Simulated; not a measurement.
Input file:

```yaml
crystal:
  lattice:
    - [4.112159, 0.0, 0.0]
    - [0.0, 4.154709, 0.0]
    - [-0.117163, 0.0, 5.844617]
  atoms:
    - { symbol: Ag, position: [0.791475, 0.75, 0.760117] }
    - { symbol: Ag, position: [0.208525, 0.2861036116, 0.239883] }
    - { symbol: Br, position: [0.276868, 0.25, 0.744595] }
    - { symbol: Br, position: [0.723132, 0.75, 0.255405] }
basis:
  ecutwfc: 420
kpoints:
  mp_grid: { grid: [10, 10, 6] }
hamiltonian:
  xc: pbe
scf:
  occupations: { method: gaussian, width: 0.05 }
output:
  forces: true
  stress: true
  eigenvalues: true
```

It can be run as
```bash
dft run input.yaml --threads 1 --pin off --backend cpu --events-out ev --progress --plain --runs-dir out  # memory cap (--max-ram) not shown
```

The calculation used DFT PBE, scalar-relativistic, plane waves, PAW.

Part of what the program printed, abridged (final results; tables in files aren't shown):

```
SCF 1 converged in 6 iterations: F = -20748.705082 eV  dr2 = 3.98e-8
SCF converged after 6 iterations
Free energy (F): -20748.705082 eV
Harris-Foulkes:  -20748.705082 eV  (|F-HF|=1.82e-8)
Internal energy: -20748.705082 eV  (E = F + TS)
E sigma→0 (E₀):  -20748.705082 eV
Fermi energy:    7.649938 eV
--- Per-component energies (eV) ---
  E_band       = -758.850091
  E_kinetic    = 1321.507515
  E_local      = -6822.941960  (includes V_loc(G=0)·N_el)
  E_nonlocal   = 307.825119
  E_hartree    = 2981.044926
  E_xc         = -893.982881
  E_vxc        = -670.585033  (∫ρ·V_xc dr)
  E_paw        = -12304.306733  (= ΣΔE_a)
  E_vpaw       = -856.739561  (= ΣTr[D̂ρ^β])
  E_aug_tail   = 0.000627  (compensation charges beyond the density's cutoff)
  E_ewald      = -5337.851694
  E_smearing   =  0.000000  (= −TS)
--- Forces (eV/Å), atoms counted from 1 ---
  atom   1  Ag    -0.04830339     0.01666989    -0.02367725
  atom   2  Ag     0.06472267    -0.14153720     0.01854594
  atom   3  Br    -0.04231708    -0.02202706     0.03751541
  atom   4  Br     0.02589649     0.14688110    -0.03239119
--- Stress (GPa, compression-positive) ---
        0.158789      -0.159606       0.054776
       -0.159606      -0.010883       0.041455
        0.054776       0.041455      -0.171755
  P = ⅓ Tr σ = -0.0079 GPa (-0.079 kbar)
--- Band table (eV; the first three rows and the last of 304) ---
  k-point 0: bands = ["-82.6170", "-82.6109", "-46.1508", "-46.1471", "-46.1453", "-46.1432", "-46.1409", "-46.1402", "-7.4258", "-7.0077", "3.4238", "4.3636", "4.3968", "4.5858", "4.6725", "4.7001", "4.7521", "4.7800", "4.9127", "4.9283", "5.0318", "5.0810", "5.1475", "5.6531", "5.8066", "5.8552", "7.9879", "9.0888", "14.4078", "15.8864", "17.0405"]
  k-point 1: bands = ["-82.6170", "-82.6109", "-46.1508", "-46.1471", "-46.1453", "-46.1432", "-46.1409", "-46.1402", "-7.3948", "-7.0314", "3.2923", "4.2225", "4.3562", "4.4405", "4.5589", "4.6448", "4.7314", "4.7972", "4.8667", "4.9520", "5.1321", "5.2300", "5.2696", "5.6425", "5.8149", "5.8986", "8.5434", "9.3459", "14.4911", "15.4405", "16.5313"]
  k-point 2: bands = ["-82.6170", "-82.6109", "-46.1508", "-46.1471", "-46.1452", "-46.1433", "-46.1409", "-46.1403", "-7.3122", "-7.0994", "3.1529", "3.6746", "4.3258", "4.3658", "4.5028", "4.5413", "4.6992", "4.8022", "4.8366", "4.8923", "5.3783", "5.4254", "5.5170", "5.6732", "5.7876", "5.9186", "9.6772", "10.0193", "14.4470", "14.7476", "15.1850"]
  k-point 303: bands = ["-82.6170", "-82.6109", "-46.1514", "-46.1474", "-46.1454", "-46.1436", "-46.1415", "-46.1405", "-7.0007", "-6.9755", "3.4467", "3.4852", "3.6610", "3.6947", "3.8002", "3.8208", "5.0284", "5.0477", "5.0740", "5.0819", "5.0884", "5.1106", "5.2767", "5.3017", "5.9182", "5.9261", "10.9239", "10.9419", "14.3366", "14.4425", "14.9076"]
```

The calculation finished and met its thresholds.

Time and hardware: the PBE single point behind this (4 atoms in its input) took 80 s of wall time on one thread (processor not recorded). The program was a development build.
